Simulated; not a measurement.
Write the native input for the program that does the following.

| Quantity | Value |
| --- | --- |
| Task | relaxation of cell and atoms |
| Functional | PBEsol |
| Potentials or basis | all-electron LAPW, scalar-relativistic |
| Basis error allowed | 0.001 eV/atom |
| k mesh | 10 × 10 × 5 |
| Occupations | fermi-dirac, width 0.05 eV |
| Spin | no spin polarisation |
| Target pressure | 10 GPa |

Crystal: Mg.

```xyz
2
Lattice="3.2093 0.0000 0.0000 -1.6046 2.7793 0.0000 0.0000 0.0000 5.2103" Properties=species:S:1:pos:R:3 pbc="T T T"
Mg    1.6047    0.9264    3.9077
Mg    0.0000    1.8529    1.3026
```

The input as run:

input.yaml

```yaml
crystal:
  lattice:
    - [3.2093, 0.0, 0.0]
    - [-1.60465, 2.7793353284, 0.0]
    - [0.0, 0.0, 5.2103]
  atoms:
    - { symbol: Mg, position: [0.6666666667, 0.3333333333, 0.75] }
    - { symbol: Mg, position: [0.3333333333, 0.6666666667, 0.25] }
kpoints:
  mp_grid: { grid: [10, 10, 5] }
scf:
  occupations: { method: fermi_dirac, width: 0.05 }
hamiltonian:
  xc: pbesol
  pseudopotentials: { kind: all_electron, lapw: { basis_error: 0.001 } }
output:
  forces: true
  stress: true
relax:
  f_tol: 0.01
  max_steps: 60
  cell: { p_target: 10 }
```

Potentials or basis: all-electron LAPW, scalar-relativistic.

Launch:

```bash
$ dft run input.yaml --threads 1 --pin off --max-ram 3072MiB --backend cpu --events-out ev --progress --plain --runs-dir out
```

Results of the run:

- Relaxed volume: 18.72 Å³/atom
- Relaxed cell: a = 2.969 Å, b = 2.969 Å, c = 4.902 Å, α = 90.00°, β = 90.00°, γ = 120.00°
- Space group after relaxing (to 0.05 Å): P6_3/mmc (No. 194)
- Energy change on relaxing (the enthalpy is what falls): +98.8 meV/atom
- Ionic steps: 8
- Pressure after relaxing: 10.0 GPa

Caveat: the volume moved by over 15 %.

Run time: 28 s on 1 thread of Intel(R) Xeon(R) Processor @ 2.50GHz (Skylake/Cascade Lake), with other jobs on the host, peak memory 0.26 GiB.
